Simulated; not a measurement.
**Cd: the effect of functional**

The system is Cd.

```
Cd
1.0
     2.97887    0.00000    0.00000
    -1.48944    2.57978    0.00000
     0.00000    0.00000    5.61765
Cd
2
Direct
  0.66667 0.33333 0.75000
  0.33333 0.66667 0.25000
```

Alike in all runs:

| Item | Value |
| --- | --- |
| Program | unnamed code |
| Task | band structure |
| Potentials or basis | all-electron LAPW, scalar-relativistic |
| Cutoff | 224 eV (chosen from the basis error) |
| Basis error allowed | 0.001 eV/atom |
| k mesh | 10 × 10 × 5 |
| Occupations | fermi-dirac, width 0.05 eV |
| Spin | no spin polarisation |

```csv
functional,pressure (GPa)
PBEsol,-1.6
LDA,?
r2SCAN,0.5
PBE,2.9
```

**Question.** What does the run with functional LDA give?

**Answer.** Pressure -4.4 GPa.

Time and hardware: 4 timed runs behind this (inputs of 2 atoms) took 13 to 16 s of wall time each, on one thread of Arm Neoverse V2. The hosts were shared, so the times are rough. The program was a development build.
